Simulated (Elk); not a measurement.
## YbSn$_{3}$: levels along high-symmetry lines

```
Yb Sn
1.0
     4.68300    0.00000    0.00000
     0.00000    4.68300    0.00000
     0.00000    0.00000    4.68300
Yb Sn
1 3
Direct
  0.00000 0.00000 0.00000
  0.00000 0.50000 0.50000
  0.50000 0.00000 0.50000
  0.50000 0.50000 0.00000
```

Atoms are numbered in the order listed.

The cell comes from COD entry 1541075, which wasn't checked; take it as a given geometry.

Semilocal functionals without a Hubbard term describe localised f shells poorly; where the shell is localised, the real material differs.

No spin–orbit coupling, which matters for the heavy atoms here.

The calculation used DFT, PBE, all-electron APW+lo, Dirac cores, scalar-relativistic bands (Elk 11.2.3 with local patches).

Sampling and basis: a Γ-centred 6×6×6 k mesh, Fermi–Dirac smearing of 0.0544 eV, R·Kmax = 8 on the mean sphere radius, lmax = 10, no spin polarisation; no run of a second program bears this one out, and levels, gaps and moments can depend on Elk's basis and start.

Points in fractions of the reciprocal vectors of this cell: Γ (0, 0, 0), X (0, 0.5, 0), M (0.5, 0.5, 0), R (0.5, 0.5, 0.5). The path joins them by straight lines in the order Γ–X–M–Γ–R–X–R–M; legs that retrace an earlier one aren't tabulated. Energies are in eV from the Fermi level.

(1) Metal or insulator at this level of theory?

(2) Tabulate bands 38 to 45, counted from the lowest band of the run, along the path.

## Answers

(1) No gap opens: metallic or semimetallic.

(2) 
```csv
k (1/Å),point,band 38,band 39,band 40,band 41,band 42,band 43,band 44,band 45
0.00,Γ,-0.54,-0.48,-0.48,-0.48,1.18,2.27,2.27,2.27
0.13,,-0.54,-0.48,-0.48,-0.48,1.42,1.46,1.63,1.63
0.27,,-0.55,-0.49,-0.49,-0.48,0.44,0.98,0.98,2.21
0.40,,-0.55,-0.50,-0.50,-0.47,-0.24,0.49,0.49,2.28
0.54,,-0.55,-0.52,-0.52,-0.44,-0.34,0.20,0.20,1.42
0.67,X,-0.55,-0.52,-0.52,-0.47,0.05,0.11,0.11,0.84
0.81,,-0.55,-0.52,-0.52,-0.46,-0.30,0.00,0.97,1.04
0.94,,-0.55,-0.53,-0.52,-0.44,-0.22,-0.21,1.22,2.00
1.07,,-0.54,-0.53,-0.52,-0.44,-0.41,0.12,1.22,1.29
1.21,,-0.54,-0.54,-0.52,-0.50,-0.49,0.55,0.61,1.02
1.34,M,-0.63,-0.54,-0.54,-0.53,-0.52,0.18,0.91,0.91
1.50,,-0.54,-0.54,-0.51,-0.51,-0.48,0.66,0.74,0.91
1.66,,-0.55,-0.53,-0.50,-0.47,-0.38,0.92,0.98,1.60
1.82,,-0.55,-0.52,-0.49,-0.47,0.03,0.36,1.29,1.74
1.97,,-0.55,-0.50,-0.49,-0.41,-0.24,0.67,1.51,2.37
2.13,,-0.55,-0.49,-0.48,-0.47,0.97,1.48,1.55,1.92
2.29,Γ,-0.54,-0.48,-0.48,-0.48,1.18,2.27,2.27,2.27
2.46,,-0.55,-0.49,-0.47,-0.47,1.07,1.07,1.55,2.38
2.62,,-0.55,-0.50,-0.45,-0.45,-0.08,-0.08,1.95,2.41
2.79,,-0.58,-0.51,-0.47,-0.47,0.07,0.07,0.40,2.52
2.95,,-0.56,-0.52,-0.51,-0.51,-0.47,1.47,1.47,2.42
3.12,,-0.55,-0.53,-0.53,-0.52,-0.51,1.71,2.94,2.94
3.29,,-0.55,-0.53,-0.53,-0.53,-0.51,0.80,3.98,3.98
3.45,R,-0.55,-0.53,-0.53,-0.53,-0.51,0.40,4.20,4.20
3.61,,-0.55,-0.53,-0.53,-0.53,-0.51,0.77,4.00,4.09
3.77,,-0.54,-0.53,-0.53,-0.52,-0.51,1.59,2.98,3.48
3.93,,-0.54,-0.53,-0.53,-0.51,-0.48,1.31,1.99,2.58
4.08,,-0.55,-0.53,-0.53,-0.48,-0.13,0.34,1.49,1.59
4.24,,-0.55,-0.52,-0.52,-0.45,-0.42,0.54,0.95,0.96
4.40,X,-0.55,-0.52,-0.52,-0.47,0.05,0.11,0.11,0.84
5.35,R,-0.55,-0.53,-0.53,-0.53,-0.51,0.40,4.20,4.20
5.52,,-0.55,-0.53,-0.53,-0.53,-0.51,0.81,3.99,4.16
5.69,,-0.54,-0.53,-0.53,-0.52,-0.51,1.70,3.07,3.07
5.85,,-0.54,-0.54,-0.53,-0.52,-0.52,1.58,1.69,1.69
6.02,M,-0.63,-0.54,-0.54,-0.53,-0.52,0.18,0.91,0.91
```

Time and hardware: the Elk run behind this (4 atoms in its input) took 95 s (wall time) on one thread (processor not recorded).
